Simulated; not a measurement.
# Mo2N: tests of the settings

The task here is to estimate one member of a computed series from the others.

Method: DFT r2SCAN, scalar-relativistic, plane waves, PAW.

3 further runs of the same task are left out: 2 for a known fault of the program, 1 set aside as unsound or not needed. Runs told in other sessions of the task aren't counted.

### The starting structure

It takes space group R-3m (No. 166, trigonal). Conventional cell: a = 2.882 Å, b = 2.882 Å, c = 15.006 Å, α = 90.00°, β = 90.00°, γ = 120.00°. Mo (site symmetry 3m) has 3 N at 2.15 Å in its first shell of neighbours. N (site symmetry -3m) is surrounded by 6 Mo at 2.15 Å.

As a file:

```
Mo N
1.0
     1.44078    0.83184    5.00210
    -1.44078    0.83184    5.00210
     0.00000   -1.66367    5.00210
Mo N
2 1
Direct
  0.24289 0.24289 0.24289
  0.75711 0.75711 0.75711
  0.00000 0.00000 0.00000
```

Source of the structure: the Materials Project (structure only). It is taken as it stands there.

### The base run, which the others are set against

input.yaml

```yaml
crystal:
  lattice:
    - [1.4407811828, 0.8318354038, 5.0020960731]
    - [-1.4407811828, 0.8318354038, 5.0020960731]
    - [0.0, -1.6636708075, 5.0020960731]
  atoms:
    - { symbol: Mo, position: [0.24289148, 0.24289148, 0.24289148] }
    - { symbol: Mo, position: [0.75710852, 0.75710852, 0.75710852] }
    - { symbol: "N", position: [0.0, 0.0, 0.0] }
basis:
  ecutwfc: 500
kpoints:
  mp_grid: { grid: [18, 18, 18] }
hamiltonian:
  xc: r2scan
scf:
  occupations: { method: gaussian, width: 0.1 }
output:
  forces: true
  stress: true
  eigenvalues: true
  populations: true
```

It was run beforehand and gave: -3440.3057 eV/atom at zero smearing, pressure -0.94 GPa, largest force 0.013 eV/Å, no gap on the mesh, in 7 SCF cycles and 26 s.

Set-up of the first run:

input.yaml

```yaml
crystal:
  lattice:
    - [1.4407811828, 0.8318354038, 5.0020960731]
    - [-1.4407811828, 0.8318354038, 5.0020960731]
    - [0.0, -1.6636708075, 5.0020960731]
  atoms:
    - { symbol: Mo, position: [0.24289148, 0.24289148, 0.24289148] }
    - { symbol: Mo, position: [0.75710852, 0.75710852, 0.75710852] }
    - { symbol: "N", position: [0.0, 0.0, 0.0] }
basis:
  ecutwfc: 150
kpoints:
  mp_grid: { grid: [18, 18, 18] }
hamiltonian:
  xc: r2scan
scf:
  occupations: { method: gaussian, width: 0.1 }
output:
  forces: true
  stress: true
  eigenvalues: true
```

Launch:

```console
dft run input.yaml --threads 1 --pin off --max-ram 2560MiB --backend cpu --events-out ev --progress --plain --runs-dir out
```

Among the steps run: Plane-wave cutoff set to 150 eV; Plane-wave cutoff set to 200 eV; Plane-wave cutoff set to 250 eV; Plane-wave cutoff: 300 eV; Plane-wave cutoff set to 350 eV; Plane-wave cutoff set to 380 eV; Plane-wave cutoff set to 460 eV; Plane-wave cutoff set to 520 eV; Plane-wave cutoff set to 600 eV; Plane-wave cutoff: 700 eV; Plane-wave cutoff set to 850 eV.

One table of the session follows, with a row left open; its other results are not shown here.

| cutoff (eV) | ΔE (meV/atom) | pressure (GPa) | largest change of a force component (eV/Å) |
| --- | --- | --- | --- |
| 150 | 15236 | -12.61 | 7.678 |
| 200 | 3351 | 1.97 | 1.305 |
| 250 | 695 | -4.53 | 0.303 |
| 300 | 143 | -1.05 | 0.091 |
| 350 | 27.5 | -0.80 | 0.021 |
| 380 | 11.9 | -0.93 | 0.008 |
| 460 | ? | ? | ? |
| 500 | 3.07 | -0.94 | 0.002 |
| 520 | 2.66 | -0.94 | 0.002 |
| 600 | 1.25 | -0.94 | 0.001 |
| 700 | 0.36 | -0.96 | 0.000 |
| 850 | 0.00 | -0.97 | 0.000 |

Estimate the missing values for cutoff (eV) = 460.

Worked estimate for «ΔE (meV/atom)». A straight line through the neighbours (380, 11.9) and (500, 3.07) gives 11.9 + (3.07 − 11.9) × (460 − 380) / (500 − 380) = 6.01; a parabola fitted to 4 rows on both sides gives -1.79.

**Answer.** ΔE (meV/atom): 4.05; pressure (GPa): -0.95; largest change of a force component (eV/Å): 0.003. In «ΔE (meV/atom)» the line misses by +1.96 and the parabola by -5.84.

Limits of these values: Spin polarisation is off in the runs that give these values; a magnetic solution could lie lower. Warnings in the runs' records: cutoff below recommended.

Timing: 12 of the runs behind this (r2SCAN single point; inputs of 3 atoms) took 6.6 s to 1.8 min of wall time each (median 19 s), on one thread of Intel Xeon 6975P-C (Granite Rapids) or Intel Xeon at 2.5 GHz (Skylake/Cascade Lake). The hosts were shared, so the times are rough. The program was a development build.
